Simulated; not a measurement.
# CaF2 (Fm-3m): band gap under exact exchange

How does exact exchange change the gap of CaF2 (Fm-3m)? The task is the band gap under exact exchange, for CaF2 (Fm-3m).

All numbers are computed with an electronic-structure code through its Python package. The levels of theory stand in the script.

## 1. The system

Symmetry: Fm-3m, No. 225, cubic system. Conventional cell: a = 5.462 Å, b = 5.462 Å, c = 5.462 Å, α = 90.00°, β = 90.00°, γ = 90.00°. Ca (site symmetry m-3m) has 8 F at 2.37 Å as nearest neighbours. F (site symmetry -43m) is surrounded by 4 Ca at 2.37 Å.

The script holds or builds the structure itself.

## 2. Script

File caf2_hybrid.py:

```python
"""Band gap of CaF2 from semilocal and hybrid functionals."""

import warnings

import dft as az
import numpy as np

KGRID = (4, 4, 4)
ECUT = 550


def count_gap(report):
    # lowest empty less highest filled band, counting bands; zero where they overlap
    return max(report.get("gap_by_band_count_ev") or 0.0, 0.0)

warnings.simplefilter("ignore", az.DeckWarning)

caf2 = (
    az.Lattice.from_parameters(3.862217, 3.862217, 3.862217, alpha=60.0, beta=60.0, gamma=60.0)
    .atom("Ca", (0.0, 0.0, 0.0))
    .atom("F", (0.25, 0.25, 0.25))
    .atom("F", (0.75, 0.75, 0.75))
)

setup = caf2.calculation()
setup = setup.occupations(az.OccupationsMethod.FIXED)
setup = setup.kpoints(*KGRID, center="gamma").basis(ECUT)
setup = setup.band_table()
rows = []
for value in ["pbe", "r2scanh", "hse06"]:
    r = setup.functional(value).run().report
    width = r["fermi_energy_ev"] - min(e for e in r["eigenvalues_ev"][0] if e > r["fermi_energy_ev"] - 10)
    rows.append((value, count_gap(r), width, r.get("hybrid", {}).get("n_outer", 0), r["n_iterations"]))
print("    functional  gap by band count eV  E_F less lowest level within 10 eV (first k)  exchange loops      iterations")
for row in rows:
    print(f"{str(row[0]):>14s}  {row[1]:20.3f}  {row[2]:44.3f}  {row[3]:14d}  {row[4]:14d}")
```

## 3. What the engine is handed

The engine receives this input (first run):

```yaml
crystal:
  lattice:
    a: 3.862217
    b: 3.862217
    c: 3.862217
    alpha: 60.0
    beta: 60.0
    gamma: 60.0
  atoms:
    - { symbol: Ca, position: [0.0, 0.0, 0.0] }
    - { symbol: F, position: [0.25, 0.25, 0.25] }
    - { symbol: F, position: [0.75, 0.75, 0.75] }
basis:
  ecutwfc: 550.0
kpoints:
  mp_grid:
    grid: [4, 4, 4]
    shift: [0.0, 0.0, 0.0]
hamiltonian:
  xc: pbe
scf:
  occupations:
    method: fixed
output:
  eigenvalues: true
```

## 4. Launch

On the command line:

```bash
python caf2_hybrid.py
```

Output:

```text
    functional  gap by band count eV  E_F less lowest level within 10 eV (first k)  exchange loops      iterations
           pbe                 7.299                                         2.104               0               7
       r2scanh                 8.974                                         2.138               2              10
         hse06                 9.368                                         2.189               2              11
```

Wall time 15 s (1 thread of Arm Neoverse V2, shared host); peak memory 0.82 GiB.

## 5. Inputs of later runs

The engine's inputs for the other runs:

Run 2, against run 1:

```diff
@@ -20 +20 @@
-  xc: pbe
+  xc: r2scanh
```

Run 3, against run 1:

```diff
@@ -20 +20 @@
-  xc: pbe
+  xc: hse06
```

## 6. Run by run

One row for each of the 3 runs:

```tsv
run	functional	energy (eV/atom)	gap on the mesh (eV)	SCF cycles	CPU time (s)
1	pbe	-1146.6043	7.30	7	0.44
2	r2scanh	-1149.2395	8.97	10	7
3	hse06	-1146.7929	9.37	11	6
```

Totals under unlike functionals or potentials can't be compared directly.

## 7. Summary of results

| quantity | value |
| --- | --- |
| runs compared | 3 |
| gap on the mesh | 7.30 (pbe) to 9.37 eV (hse06) |

What this shows: PBE gives 7.30 eV, r2SCANh gives 8.97 eV and HSE06 gives 9.37 eV. The widest is 2.07 eV above the narrowest. Notes:
- The k-point mesh is coarse, and energy and stress weren't tested for convergence.
- Levels are Kohn-Sham eigenvalues on this mesh.
- Gaps are read on a coarse mesh, so the true band edges can lie between its points.
